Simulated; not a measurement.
# CaF$_{2}$: moving Ca off its site

CaF$_{2}$, P4/mmm, a = 3.620 Å, c = 2.920 Å. This isn't the usual stable structure of the compound. The program: LDA, PAW, 420 eV, Γ-centred 6×6×8 mesh on 3 atoms, Gaussian smearing 0.05 eV; no spin polarisation.

```yaml
crystal:
  lattice:
    - [3.61978, 0.00000, 0.00000]
    - [0.00000, 3.61978, 0.00000]
    - [0.00000, 0.00000, 2.91990]
  atoms:
    - { symbol: Ca, position: [0.00000, 0.00000, 0.50000] }
    - { symbol: F, position: [0.00000, 0.50000, 0.00000] }
    - { symbol: F, position: [0.50000, 0.00000, 0.00000] }
```

Atom 1 (Ca) moves by x along the unit vector (0.000, 0.000, 1.000), with its periodic images; all else is held. y is the free energy of the cell over the start, F the force along the path summed over the moved atoms. Symmetry makes y even in x.

| x (Å) | y (meV) | F (eV/Å) |
| --- | --- | --- |
| -0.200 | 93.6 | 0.97 |
| -0.100 | 22.8 | 0.46 |
| 0.000 | 0.0 | 0.00 |
| 0.025 | 1.4 | -0.11 |
| 0.050 | ? | ? |
| 0.075 | 12.8 | -0.34 |
| 0.125 | 35.8 | -0.58 |
| 0.150 | 51.9 | -0.71 |
| 0.175 | 71.1 | -0.83 |

Q: Fit y = c2 x² + c4 x⁴ to the energies of the other rows, give the force constant, and predict energy and force of the missing row.

A: Least squares on the rows shown. y = 2262 x² + 1960 x⁴. The force constant is 2 c2 = 4.52 eV/Å² (for all images moving together, not for a lone atom). The force −dy/dx at the missing row is -0.23 eV/Å (computed -0.23). At x = 0.050 the fit asked for gives 5.7 meV. The run gave 5.7 meV, the same to the digits shown.

Cost: 9 runs of about 0.74 core-minutes in all, on AMD EPYC (Zen 3) (shared hosts).